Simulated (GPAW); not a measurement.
**PrTe in GPAW: convergence with density grid spacing (A)**

Input of the first run (density grid spacing (A) 0.2); the others differ in this setting and in those tied to it:

run.py

```python
from ase import Atoms
from ase.dft.bandgap import bandgap
from ase.io import write
from ase.units import GPa
from gpaw import GPAW, PW

atoms = Atoms(['Pr', 'Te'],
              cell=[[3.907568, 0.0, 0.0],
                    [0.0, 3.907568, 0.0],
                    [0.0, 0.0, 3.907568]],
              scaled_positions=[[0.0, 0.0, 0.0],
                                [0.5, 0.5, 0.5]],
              pbc=True)
atoms.set_initial_magnetic_moments([2.0, 0.0])

calc = GPAW(mode=PW(800),
            h=0.2,
            xc='PBE',
            kpts={'size': (5, 5, 5), 'gamma': True},
            occupations={'name': 'fermi-dirac', 'width': 0.05},
            nbands=22,
            convergence={'density': 1e-05, 'energy': 1e-05},
            maxiter=100,
            txt='gpaw.txt')
atoms.calc = calc
energy = atoms.get_potential_energy()
forces = atoms.get_forces()
stress = atoms.get_stress()
calc.write('gs.gpw')
write('result.traj', atoms)
print(f'Energy: {energy:.6f} eV')
print('Forces (eV/A):')
print(forces.round(4))
print('Stress (GPa):', (stress / GPa).round(3))
print('Moments:', calc.get_magnetic_moments().round(3))
print('Fermi level:', round(calc.get_fermi_level(), 4), 'eV')
print(f'Gap: {bandgap(calc)[0]:.4f} eV, direct: {bandgap(calc, direct=True)[0]:.4f} eV')
```

Potentials or basis: GPAW PAW data sets (gpaw-data 1.2.1), pw.

The run is started by

```bash
$ OMP_NUM_THREADS=1 python run.py
```

The cell comes from a database or a generator and needn't be the stable form of this composition.

Hardware: 1 thread of Arm Neoverse V1, on a shared host.

| density grid spacing (A) | energy less the tightest run, at zero smearing (meV/atom) | SCF cycles | CPU time (s) | peak memory (GiB) |
| --- | --- | --- | --- | --- |
| 0.24 | not converged | - | - | - |
| 0.2 | -0.26 | 17 | 28 | 0.19 |
| 0.17 | -0.17 | 17 | 37 | 0.2 |
| 0.15 | -0.10 | 17 | 49 | 0.22 |
| 0.13 | -0.04 | 17 | 49 | 0.25 |
| 0.11 | -0.02 | 17 | 78 | 0.28 |
| 0.09 | 0.00 | 17 | 140 | 0.4 |

Against the tightest run, the energy stays within 1 meV/atom from 0.2 on. The tightest run that finished is the yardstick and may itself not be fully converged.

Caveat, for the tightest run too: one-centre terms of the f shell are cut off; the magnetic or orbital state may not be the lowest; spin-orbit coupling is left out, which moves the levels of the heavy elements; without U or exact exchange the f levels are misplaced, which can close gaps and shift moments and volumes. The state reached can hang on the start; a lower one may exist.
